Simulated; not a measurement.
Sb: the effect of functional

Sb:

```
Sb
1.0
    -1.59729    1.59729    2.74763
     1.59729   -1.59729    2.74763
     1.59729    1.59729   -2.74763
Sb
1
Direct
  0.00000 0.00000 0.00000
```

This isn't the form of Sb at room conditions, which is rhombohedral.

The cell isn't the ideal one: volume scaled by 1.04.

Alike in all runs:

```yaml
Program: an electronic-structure code
Task: single point
Potentials_or_basis: all-electron LAPW, scalar-relativistic
Cutoff: 179 eV (chosen from the basis error)
Basis_error_allowed: 0.001 eV/atom
k_mesh: 12 × 12 × 12
Occupations: fermi-dirac, width 0.05 eV
Spin: no spin polarisation
```

```csv
functional,pressure (GPa)
LDA,-4.5
PBEsol,?
r2SCAN,-1.2
```

Question: What does the run with functional PBEsol give?

Answer: Pressure -3.5 GPa.

Wall times: LDA single point, 9.5 s; PBEsol single point, 10 s; r2SCAN single point, 10 s. They ran on one thread of Intel Xeon Platinum 8488C (Sapphire Rapids). This isn't a like-for-like benchmark. The hosts were shared, and the program was a development build.
